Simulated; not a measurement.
AlAs:

```
CELL_PARAMETERS angstrom
0.00000 2.83040 2.83040
2.83040 0.00000 2.83040
2.83040 2.83040 0.00000
ATOMIC_POSITIONS crystal
As 0.75000 0.75000 0.75000
Al 0.00000 0.00000 0.00000
```

Base run:

- Program: an electronic-structure code
- Functional: PBE
- Potentials or basis: built-in PAW
- Cutoff: 420 eV (not typed: the program's choice for these potentials)
- k mesh: 8 × 8 × 8
- Occupations: fermi-dirac, width 0.05 eV
- Spin: no spin polarisation

Its results: band gap on the k mesh 1.44 eV, indirect (least direct gap 2.05 eV); pressure 2.6 GPa.

Problem. The run is repeated on the same cell with these changes: k mesh from 8 × 8 × 8 to 6 × 6 × 6; spin from no spin polarisation to spin-orbit coupling, no magnetisation; potential files from those of the base run to others of the same set. What comes out?

Solution. Band gap on the k mesh 1.34 eV, indirect (least direct gap 1.96 eV); pressure 2.6 GPa.

Several settings changed at once, so the effect can't be laid on one alone.

Time and hardware: of two timed runs behind this (inputs of 2 atoms), the shorter took 1.9 s of wall time and the longer 4.8 s, on 1 to 2 threads of Intel Xeon Platinum 8375C (Ice Lake) or Intel Xeon at 2.3 GHz. The hosts were shared, and the program was a development build.
